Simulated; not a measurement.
The system is TiOs.

```
CELL_PARAMETERS angstrom
3.08000 0.00000 0.00000
0.00000 3.08000 0.00000
0.00000 0.00000 3.08000
ATOMIC_POSITIONS crystal
Os 0.00000 0.00000 0.00000
Ti 0.50000 0.50000 0.50000
```

Base run:

- Program: an electronic-structure code
- Functional: PBE0
- Potentials or basis: built-in PAW
- Cutoff: 420 eV (not typed: the program's choice for these potentials)
- k mesh: 5 × 5 × 5
- Occupations: fermi-dirac, width 0.05 eV
- Spin: no spin polarisation

Its results: pressure -1.4 GPa.

After a change of settings the same cell gave: pressure 0.6 GPa. Which change was it?
A. functional from PBE0 to LDA
B. functional from PBE0 to PBEsol
C. functional from PBE0 to r2SCAN; cutoff from 420 eV (not typed: the program's choice for these potentials) to 500 eV (not typed: the program's choice for these potentials)
D. functional from PBE0 to HSE06

C.

Caveats: some runs use coarse meshes; the PAW data sets come from PBE, with cores solved anew for the run's functional, which leaves a small shift of forces and pressure; the density of states is complete only up to the lowest level of the last band computed; the thresholds are loose for stress (some runs).

Run times: 6 timed runs behind this (inputs of 2 atoms) took 0.82 to 16 s of wall time each (median 6.7 s), on 2 threads of Arm Neoverse V2. Launch command: `dft run input.yaml --threads 2 --pin off --max-ram 5632MiB --backend cpu --events-out ev --progress --plain --runs-dir out`. The hosts were shared, and the program was a development build.
